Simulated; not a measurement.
Set up this calculation, as the native input.

| Quantity | Value |
| --- | --- |
| Task | band structure |
| Functional | PBEsol |
| Potentials or basis | built-in PAW |
| Cutoff | 420 eV (not typed: the program's choice for these potentials) |
| k mesh | 6 × 6 × 6 |
| Occupations | fermi-dirac, width 0.05 eV |
| Spin | spin-orbit coupling, no magnetisation |
| Path | [["G", "X", "W", "K", "G", "L", "U", "W", "L", "K"], ["U", "X"]] |
| Points for each segment of the path | 14 |

Crystal: LaS.

```xyz
2
Lattice="0.0000 2.9270 2.9270 2.9270 0.0000 2.9270 2.9270 2.9270 0.0000" Properties=species:S:1:pos:R:3 pbc="T T T"
La    0.0000    0.0000    0.0000
S     2.9270    2.9270    2.9270
```

One way to write it, as run:

input.yaml

```yaml
crystal:
  lattice:
    - [0.0, 2.927, 2.927]
    - [2.927, 0.0, 2.927]
    - [2.927, 2.927, 0.0]
  atoms:
    - { symbol: La, position: [0.0, 0.0, 0.0] }
    - { symbol: S, position: [0.5, 0.5, 0.5] }
hamiltonian:
  xc: pbesol
  pseudopotentials: { kind: paw_fr }
magnetization:
  noncollinear: true
  spin_orbit: true
kpoints:
  mp_grid: { grid: [6, 6, 6] }
  band_path:
    path:
      - [[0.0, 0.0, 0.0], [0.5, 0.0, 0.5], [0.5, 0.25, 0.75], [0.375, 0.375, 0.75], [0.0, 0.0, 0.0], [0.5, 0.5, 0.5], [0.625, 0.25, 0.625], [0.5, 0.25, 0.75], [0.5, 0.5, 0.5], [0.375, 0.375, 0.75]]
      - [[0.625, 0.25, 0.625], [0.5, 0.0, 0.5]]
    npoints: 14
scf:
  occupations: { method: fermi_dirac, width: 0.05 }
  n_extra_bands: 6
output:
  forces: true
  stress: true
  eigenvalues: true
  fatbands: true
```

Potentials or basis: built-in PAW.

Command:

```console
$ dft run input.yaml --threads 2 --pin off --max-ram 5632MiB --backend cpu --events-out ev --progress --plain --runs-dir out
```

It gave:

```yaml
Pressure: -2.2 GPa
Band_gap_on_the_k_mesh: none (metal or under the smearing width)
```

Caveat: the PAW data sets come from PBE, with cores solved anew for the run's functional, which leaves a small shift of forces and pressure.

It took 21 s on 2 threads of Arm Neoverse V1, with other jobs on the host, peak memory 0.48 GiB.
